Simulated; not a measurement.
**NbB2 under changes of volume**

One of the cells (9.089 Å³/atom); the others are scaled copies at fixed shape and fractional positions:

```xyz
3
Lattice="3.0860 0.0000 0.0000 -1.5430 2.6726 0.0000 0.0000 0.0000 3.3060" Properties=species:S:1:pos:R:3 pbc="T T T"
Nb    0.0000    0.0000    0.0000
B     1.5430    0.8909    1.6530
B     0.0000    1.7817    1.6530
```

- Program: an electronic-structure code
- Functional: r2SCAN
- Potentials or basis: all-electron LAPW, scalar-relativistic
- Cutoff: 271 eV (chosen from the basis error)
- Basis error allowed: 0.002 eV/atom
- k mesh: 10 × 10 × 8
- Occupations: fermi-dirac, width 0.05 eV
- Spin: no spin polarisation

```csv
volume (Å³/atom),energy over the lowest point (meV/atom),pressure (GPa)
8.543,53.70,26.8
8.725,27.96,18.7
8.907,10.98,11.4
9.089,1.90,4.8
9.271,0.00,-1.3
9.452,?,?
9.634,15.09,-11.7
```

Problem. What does the run at 9.452 Å³/atom give?

Solution. Energy over the lowest point 4.59 meV/atom; pressure -6.7 GPa.

Worked out: A Birch-Murnaghan fit of order 3 (a polynomial in V^(-2/3)) to the other rows has its minimum at 9.23 Å³/atom with B0 = V·E''(V) = 297 GPa and B' = 3.9 at fixed shape and positions, which overstates the stiffness. It gives 4.58 meV/atom at 9.452 Å³/atom, against the run's 4.59, and -dE/dV = -6.7 GPa, against -6.7.

Energies are extrapolated to zero smearing.

The runs don't all hold the same shells in valence.

Cost: 7 timed runs behind this (r2SCAN single point; inputs of 3 atoms) took 6.5 to 7 s of wall time each (median 6.6 s), on 2 threads of Arm Neoverse V2. Launch command: `dft run input.yaml --threads 2 --pin off --max-ram 8192MiB --backend cpu --events-out ev --progress --plain --runs-dir out`. The hosts were shared, so the times are rough. The program was a development build.
